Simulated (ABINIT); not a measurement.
Runs of ABINIT 10.8.3 (patched build) on AlP. The structure is cubic, space group F-43m (No. 216). Conventional cell: a = 5.451 Å, b = 5.451 Å, c = 5.451 Å, α = 90.00°, β = 90.00°, γ = 90.00°. Around P (site symmetry -43m) lie 4 Al at 2.36 Å. Al (site symmetry -43m) has 4 P at 2.36 Å as nearest neighbours. 

```csv
task,level,potentials or basis,k mesh,cutoff (eV),smearing,fine-grid cutoff,most SCF steps,gap on the mesh (eV),pressure (GPa),V0 of scaled cells (Å³/atom),B0 (GPa)
band structure,TB-mBJ,JTH PAW LDA v2.0,8 × 8 × 8,653,fermi-dirac 0.05 eV,1251.72 eV,-,(a),-,-,-
band structure,PBEsol,JTH PAW PBE v2.0,8 × 8 × 8,544,fermi-dirac 0.05 eV,1088.46 eV,-,1.42,1.2,-,-
equation of state,LDA,JTH PAW LDA v2.0,8 × 8 × 8,544,fermi-dirac 0.05 eV,1088.46 eV,-,-,-,20.04,90
band structure,r2SCAN,JTH PAW PBE v2.0,8 × 8 × 8,653,fermi-dirac 0.05 eV,1251.72 eV,-,1.92,1.1,-,-
band structure,LDA,JTH PAW LDA v2.0,8 × 8 × 8,544,fermi-dirac 0.05 eV,1088.46 eV,-,1.44,(b),-,-
single point,PBE,SPMS NC PBE v1.0,6 × 6 × 6,381,fixed,-,-,1.57,2.5,-,-
single point,PBE0,SPMS NC PBE v1.0,6 × 6 × 6,381,fixed,-,60,2.94,1.0,-,-
equation of state,PBEsol,JTH PAW PBE v2.0,8 × 8 × 8,544,fermi-dirac 0.05 eV,1088.46 eV,-,-,-,20.52,87
```

Alike in all rows: no spin polarisation; cell as given.

Question: Fill in the values left out.

Answer: (a) 2.38; (b) -0.9.

Caveats: the PAW data sets were made with another functional, which shifts forces and pressure a little (some runs); pressures at fixed basis lie under the slope of the energies (some runs); the constant c of TB-mBJ comes from the pseudo density here, which moves gaps by up to 0.3 eV between sets of potentials (some runs); the potentials were made for another functional, which shifts forces and pressure (some runs).

A k mesh can miss the band edges.

Cost: 8 timed runs behind this (inputs of 2 atoms) took 0.96 s to 4.5 min of wall time each (median 52 s), on 1 to 8 threads or MPI ranks of Arm Neoverse V2 or Intel Xeon 6975P-C (Granite Rapids). For example: PBE single point, 0.96 s on 8 MPI ranks; LDA band structure, 27 s on one thread; LDA equation of state, 44 s on one thread; PBEsol equation of state, 59 s on one thread; TB-mBJ band structure, 3.7 min on one thread; PBE0 single point, 4.5 min on 8 MPI ranks. The times give a sense of scale, and aren't a controlled comparison. The hosts were shared, so the times are rough.
